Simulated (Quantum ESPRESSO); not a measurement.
## AlPt3 under changes of volume

One of the cells (14.715 Å³/atom); the others are scaled copies at fixed shape and fractional positions:

```
Pt Al
1.0
     3.88993    0.00000    0.00000
     0.00000    3.88993    0.00000
     0.00000    0.00000    3.88993
Pt Al
3 1
Direct
  0.50000 0.00000 0.50000
  0.50000 0.50000 0.00000
  0.00000 0.50000 0.50000
  0.00000 0.00000 0.00000
```

The cell comes from a database or a generator and needn't be the stable form of this composition.

```yaml
Program: Quantum ESPRESSO 7.5
Functional: LDA
Potentials_or_basis: GBRV 1.5 LDA
Cutoff: 612 eV
Density_cutoff: 4898 eV
k_mesh: 7 × 7 × 7
Occupations: fermi-dirac, width 0.05 eV
Spin: no spin polarisation
```

```tsv
volume (Å³/atom)	energy over the lowest point (meV/atom)	pressure (GPa)
13.832	?	?
14.127	0.00	2.0
14.421	0.77	-3.6
14.715	11.00	-8.4
15.009	29.72	-12.7
15.304	55.75	-16.4
15.598	88.32	-19.7
```

Problem. What does the run at 13.832 Å³/atom give?

Solution. Energy over the lowest point 10.15 meV/atom; pressure 8.2 GPa.

Worked out: A Birch-Murnaghan fit of order 3 (a polynomial in V^(-2/3)) to the other rows has its minimum at 14.25 Å³/atom with B0 = V·E''(V) = 270 GPa and B' = 5.1. It gives 10.07 meV/atom at 13.832 Å³/atom, against the run's 10.15, and -dE/dV = 8.7 GPa, against 8.2.

Energies are extrapolated to zero smearing.

Timing: 7 timed runs behind this (LDA single point; inputs of 4 atoms) needed 10 to 16 s of wall time each (median 13 s), on 2 MPI ranks of Intel Xeon Platinum 8375C (Ice Lake). Launch command: `OMP_NUM_THREADS=1 mpirun -n 2 pw.x -nk 2 -in pw.in > pw.out`. The hosts were shared with other jobs.
